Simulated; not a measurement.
Structures of BaAs₂Pd₂: which is lowest?

Plane-wave DFT with scalar-relativistic PAW potentials, cutoff 420 eV, Γ-centred meshes chosen by cell and gap, Gaussian smearing with energies taken to zero width. Every cell was relaxed (cell and atoms) in a run of its own, within the symmetry of its start. Functional: PBE.

Relaxed structures (starts from databases or built by putting these elements on another compound's sites):
A. I4/mmm, 5 atoms in the computed cell, a = 4.523 Å, c = 10.623 Å; sites (symmetry × multiplicity) Ba 4/mmm × 2, As 4mm × 4, Pd -4m2 × 4; start: database
B. P4/mmm, 5 atoms in the computed cell, a = 4.411 Å, c = 5.779 Å; sites (symmetry × multiplicity) Ba 4/mmm × 1, As 4mm × 2, Pd mmm. × 2; start: database

Q: Rank them by energy. Could pressure change the order?

A:
| structure | group | E − E(lowest) (meV/atom) | V (Å³/atom) | gap on mesh (eV) |
| --- | --- | --- | --- | --- |
| B | P4/mmm | 0.0 | 22.48 | 0.00 |
| A | I4/mmm | 6.1 | 21.73 | 0.00 |

B is lowest, 6 meV/atom under A. A is denser by 0.76 Å³/atom, so pressure favours it: ΔE/ΔV, with ΔE in eV and 1 eV/Å³ = 160.2 GPa, gives about 1.3 GPa for equal enthalpy if both cells were rigid, a rough figure since the two compress differently. Other structures may lie lower than all of these, and vibrations aren't counted.

Spin-orbit coupling is left out, which matters for the bands of heavy elements.

Of two timed runs behind this (PBE cell relaxation; inputs of 5 atoms), the shorter took 65 s of wall time and the longer 1.9 min, on 2 threads of Arm Neoverse V1 or Arm Neoverse V2. Launch command: `dft run input.yaml --threads 2 --pin off --max-ram 5120MiB --backend cpu --events-out ev --progress --plain --runs-dir out`. The hosts were shared, so the times are rough. The program was a development build.
